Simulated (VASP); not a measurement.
DyAl:

```xyz
2
Lattice="3.5836 0.0000 0.0000 0.0000 3.5836 0.0000 0.0000 0.0000 3.5836" Properties=species:S:1:pos:R:3 pbc="T T T"
Dy    1.7918    1.7918    1.7918
Al    0.0000    0.0000    0.0000
```

The cell comes from a database or a generator and needn't be the stable form of this composition.

```yaml
Program: VASP 6.6.1
Task: relaxation of cell and atoms
Functional: PBE
Potentials_or_basis: VASP PAW PBE potentials, release 64 (Dy, Al)
Cutoff: 600 eV
k_mesh: 6 × 6 × 6
Occupations: fermi-dirac, width 0.05 eV
Spin: collinear spin, ferromagnetic start
Starting_moments: "[5.0, 0.0] μB"
```

At the start: pressure 1.6 GPa; volume 23.01 Å³/atom.

Problem. How do energy, volume and symmetry change on relaxing?

Solution. Over 3 steps the energy falls by 3.4 meV/atom and the volume is 23.72 Å³/atom (+3.1 %); space group Pm-3m (No. 221, to 0.05 Å); moment 4.72 μB per cell.

The path:
```
step  energy change (eV)  largest force (eV/Å)  pressure (GPa)  volume (Å³)
   1              0.0000                0.0000            1.62        46.02
   2             -0.0066                0.0000           -0.13        47.58
   3             -0.0067                0.0000           -0.03        47.44
```

Final structure:
```
Dy Al
1.0
     3.61994    0.00000    0.00000
     0.00000    3.61994    0.00000
     0.00000    0.00000    3.61994
Dy Al
1 1
Direct
  0.50000 0.50000 0.50000
  0.00000 0.00000 0.00000
```

Caveat: the magnetic or orbital state may not be the lowest; without U or exact exchange the f levels are misplaced, which can close gaps and shift moments and volumes.

Time and hardware: the PBE cell relaxation behind this (2 atoms in its input) needed 5 min of wall time on one MPI rank of Intel Xeon Platinum 8559C (Emerald Rapids). Command: `mpirun -np 1 vasp_std > vasp.out`. The host was shared, so the time is rough.
